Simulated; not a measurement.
# ScF3, relaxation

Input:

```yaml
crystal:
  lattice:
    - [3.948273, 6.838608, 0.0]
    - [-3.948273, 6.838608, 0.0]
    - [0.0, 0.0, 4.052643]
  atoms:
    - { symbol: F, position: [0.21274, 0.21276, 0.0] }
    - { symbol: F, position: [0.78724, 0.4255, 0.0] }
    - { symbol: F, position: [0.5745, 0.21274, 0.0] }
    - { symbol: F, position: [0.78726, 0.78724, 0.0] }
    - { symbol: F, position: [0.21276, 0.5745, 0.0] }
    - { symbol: F, position: [0.4255, 0.78726, 0.0] }
    - { symbol: F, position: [0.5, 0.5, 0.5] }
    - { symbol: F, position: [0.5, 0.0, 0.5] }
    - { symbol: F, position: [0.0, 0.5, 0.5] }
    - { symbol: Sc, position: [0.5, 0.5, 0.0] }
    - { symbol: Sc, position: [0.5, 0.0, 0.0] }
    - { symbol: Sc, position: [0.0, 0.5, 0.0] }
  symmetry: { tolerance: 0.0003 }
kpoints:
  mp_grid: { grid: [6, 6, 6], shift: [0, 0, 0] }
magnetization:
  spin_polarized: false
scf:
  occupations: { method: fermi_dirac, width: 0.1068 }
  lower_state_search: "off"
hamiltonian:
  pseudopotentials: { kind: paw }
  xc: pbesol
basis:
  ecutwfc: 420
  fft_grid_basis: typed
relax:
  max_steps: 40
  cell: { p_target: 0.0 }
  f_tol: 0.03
output:
  forces: true
  stress: true
  eigenvalues: true
  bader: true
  populations: true
  elf: true
  write_potential: true
  volumetric_format: npy
  dos:
    e_range: [-12, 8]
    de: 0.05
    projected: { site_lists: { F: [F], Sc: [Sc] } }
checkpoint:
  read: saved_state
```

Run with:

```bash
dft run input.yaml --threads 2 --pin off --max-ram 2560MiB --backend cpu --events-out ev --progress --plain --runs-dir out
```

Origin of the cell: a database entry, scaled a little.

The saved state is a converged single point of the same cell.

Excerpt of the output:

```
Warning: the atoms were moved onto the symmetric positions of the space group found under crystal.symmetry.tolerance 3.0e-4 (fractional; no operation is sought that the atoms, as they stand i […]
Pseudopotentials: kind: paw
Pseudopotential: F, paw, valence charge 7, recommended cutoff 420 eV (normal), F.paw
Pseudopotential: Sc, paw, valence charge 11, recommended cutoff 420 eV (normal), Sc.paw
Functional definition: PBEsol
  exchange = pbesol_x
  correlation = pbesol_c
Crystal: 12 atoms, lattice volume = 218.848 Å³
Basis set: ecut = 420 eV, 4291 PW (Γ), exchange–correlation on 108×108×60 points (8 copies of the dense FFT grid, shifted against one another)
Bands: 60, of which v1, the nominal top of the filled ones, is band 48 counted from 1 (47 counted from 0)
Symmetry: 24 space group operations
Space group: P6/mmm (ITA 191), of the structure as read, at distance tolerance 1.8e-3 Å
k-points: 28 of 216
[… 7 lines left out …]
Initial density: read from a saved state, or passed on in memory by an earlier SCF of this step, an earlier step, the calling program or the single point that the run made first
Functional: x = pbesol(κ = 0.804, μ = 0.123457), c = pbesol(β = 0.046)
SCF iter   1: F=—  HF=-13560.424314 eV  Δρ=4.22e-4  dr2=3.26e-4
SCF iter   2: F=—  HF=-13560.426256 eV  Δρ=2.24e-4  dr2=1.14e-4
SCF iter   3: F=—  HF=-13560.427117 eV  Δρ=1.61e-4  dr2=3.68e-5
SCF iter   4: F=—  HF=-13560.427753 eV  Δρ=3.02e-5  dr2=1.27e-6
SCF iter   5: F=—  HF=-13560.427760 eV  Δρ=9.67e-6  dr2=1.49e-7
SCF iter   6: F=-13560.427760 eV  HF=-13560.427760 eV  Δρ=4.56e-6  dr2=3.02e-8
relax step   1: F+E_penalty+E_count = -13560.427760 eV  Δ(F+E_penalty+E_count) = +0.000e0 eV  max|allowed force component| = 2.321e-1 eV/Å  Δτ_max = 0.0000 Å  P = -2.739 GPa  Ω = 218.848 Å³ […]
relax step   2: F+E_penalty+E_count = -13560.502605 eV  Δ(F+E_penalty+E_count) = -7.485e-2 eV  max|allowed force component| = 5.536e-2 eV/Å  Δτ_max = 0.0167 Å  P = -0.752 GPa  Ω = 214.648 Å³ […]
relax step   3: F+E_penalty+E_count = -13560.512756 eV  Δ(F+E_penalty+E_count) = -1.015e-2 eV  max|allowed force component| = 2.445e-3 eV/Å  Δτ_max = 0.0031 Å  P = +0.033 GPa  Ω = 212.953 Å³ […]
relax step   4: F+E_penalty+E_count = -13560.496703 eV  Δ(F+E_penalty+E_count) = +1.605e-2 eV  max|allowed force component| = 2.435e-3 eV/Å  Δτ_max = 0.0000 Å  P = -0.136 GPa  Ω = 212.953 Å³  stress off target by 1.44e-1 GPa […]
relax step   5: F+E_penalty+E_count = -13560.498210 eV  Δ(F+E_penalty+E_count) = -1.508e-3 eV  max|allowed force component| = 2.380e-3 eV/Å  Δτ_max = 0.0017 Å  P = +0.001 GPa  Ω = 212.552 Å³ […]
relax step   6: F+E_penalty+E_count = -13560.496902 eV  Δ(F+E_penalty+E_count) = +1.308e-3 eV  max|allowed force component| = 2.381e-3 eV/Å  Δτ_max = 0.0000 Å  P = -0.006 GPa  Ω = 212.552 Å³  stress off target by 1.01e-2 GPa […]
WARN: The output density's exchange-correlation potential varies sharply where the density is thin. Do not read a vacuum level from v_tot or v_xc, or from such a field of the output density. […]
SCF 6 converged in 5 iterations: F = -13560.496902 eV  dr2 = 1.03e-10
basis re-selected at this cell: Δ(F+E_penalty+E_count) = +1.308e-3 eV, ΔP = -0.007 GPa vs the last step (what re-selecting the basis moved, of the pressure what is left beyond the Pulay corre […]
SCF converged after 5 iterations
Free energy (F): -13560.496902 eV
Harris-Foulkes:  -13560.496902 eV  (|F-HF|=4.73e-11)
Internal energy: -13560.496902 eV  (E = F + TS)
E sigma→0 (E₀):  -13560.496902 eV
Fermi energy:    2.043860 eV
--- Per-component energies (eV) ---
  E_band       = -1251.598867
  E_kinetic    = 2640.804106
  E_local      = -11983.658104  (includes V_loc(G=0)·N_el)
  E_nonlocal   = 897.777633
  E_hartree    = 4712.965874
  E_xc         = -1020.252478
  E_vxc        = -1301.455762  (∫ρ·V_xc dr)
  E_paw        = -4533.622800  (= ΣΔE_a)
  E_vpaw       = -931.016264  (= ΣTr[D̂ρ^β])
  E_aug_tail   = 0.018585  (compensation charges beyond the density's cutoff)
  E_ewald      = -4275.298778
  E_core_change = 0.769059  (= ΣΔE_core)
  E_smearing   = -0.000000  (= −TS)
  Σ components = -13560.496902   (vs F -13560.496902, Δ=0.00e0)
--- Forces (eV/Å), atoms counted from 1 ---
  atom   1  F      0.000000    -0.002381    -0.000000
  atom   2  F      0.002062    -0.001191    -0.000000
  atom   3  F      0.002062     0.001191    -0.000000
  atom   4  F     -0.000000     0.002381     0.000000
  atom   5  F     -0.002062     0.001191     0.000000
  atom   6  F     -0.002062    -0.001191     0.000000
  atom   7  F     -0.000000     0.000000     0.000000
  atom   8  F      0.000000     0.000000     0.000000
  atom   9  F      0.000000     0.000000     0.000000
  atom  10  Sc     0.000000     0.000000     0.000000
  atom  11  Sc     0.000000     0.000000     0.000000
  atom  12  Sc     0.000000     0.000000     0.000000
  max |Σ_I F_I| component: 8.67e-19 eV/Å
--- Stress (GPa, compression-positive) ---
       -0.010060      -0.000000       0.000000
       -0.000000      -0.010060       0.000000
        0.000000       0.000000       0.001112
  P = ⅓ Tr σ = -0.0063 GPa (-0.063 kbar)
--- Relaxed structure (4 steps of the walk, 4 accepted, 2 SCFs on fresh bases) ---
  F+E_penalty+E_count = -13560.496902 eV   max|allowed force component| = 2.381e-3 eV/Å   (the final SCF, on the basis selected at the relaxed cell)
  cell:  # Å, volume = 212.5518 Å³
    - [3.906469, 6.766203, -2.336e-18]
    - [-3.906469, 6.766203, -2.336e-18]
    - [0.0, -1.384e-18, 4.020735]
  atoms:
    - { symbol: F, position: [0.214068, 0.214068, 0.0] }
    - { symbol: F, position: [0.785932, 0.428137, 0.0] }
    - { symbol: F, position: [0.571863, 0.214068, 0.0] }
    - { symbol: F, position: [0.785932, 0.785932, 0.0] }
    - { symbol: F, position: [0.214068, 0.571863, 0.0] }
    - { symbol: F, position: [0.428137, 0.785932, 0.0] }
    - { symbol: F, position: [0.5, 0.5, 0.5] }
    - { symbol: F, position: [0.5, 0.0, 0.5] }
    - { symbol: F, position: [0.0, 0.5, 0.5] }
    - { symbol: Sc, position: [0.5, 0.5, 0.0] }
    - { symbol: Sc, position: [0.5, 0.0, 0.0] }
    - { symbol: Sc, position: [0.0, 0.5, 0.0] }
--- Löwdin populations: 12 sites ---
  site symbol       q [e]
     0      F      7.4531
     1      F      7.4531
     2      F      7.4531
     3      F      7.4531
     4      F      7.4531
     5      F      7.4531
     6      F      7.4541
     7      F      7.4541
     8      F      7.4541
     9     Sc      9.5671
    10     Sc      9.5671
    11     Sc      9.5671
  spilling = 0.002268 (of n_electrons = 96.000000)
--- Bader charges: 12 sites ---
  site symbol  charge [e]  shift [e]
     0      F     -0.7347     0.0006
     1      F     -0.7347     0.0006
     2      F     -0.7347     0.0006
     3      F     -0.7347     0.0006
     4      F     -0.7347     0.0006
     5      F     -0.7347     0.0006
     6      F     -0.7371     0.0006
     7      F     -0.7371     0.0006
     8      F     -0.7371     0.0006
     9     Sc      2.2065     0.0017
    10     Sc      2.2065     0.0017
    11     Sc      2.2065     0.0017
  estimated error of the sums over rays = 1.7e-4 e
```

Before:

Space group P6/mmm (No. 191); the run's cell has a = 7.897 Å, b = 7.897 Å, c = 4.053 Å, α = 90.00°, β = 90.00°, γ = 60.00°. Shortest distances: F–Sc 2.03 Å, F–F 2.86 Å.

After:

Space group P6/mmm (No. 191); the run's cell has a = 7.813 Å, b = 7.813 Å, c = 4.021 Å, α = 90.00°, β = 90.00°, γ = 60.00°. Shortest distances: F–Sc 2.01 Å, F–F 2.80 Å.

| Item | Value |
| --- | --- |
| Free energy lowered by | 5.8 meV/atom |
| Volume change | -2.88 % |
| Final pressure | -0.01 GPa |
| Relaxation steps listed | 6 |

Caveats: the exchange-correlation potential is rough where the density is thin; the relaxation held the start's symmetry, so the end may be a saddle point.

Time: 3.1 min on 2 threads of Arm Neoverse N1 (shared host), peak memory 0.67 GiB, from a saved density.
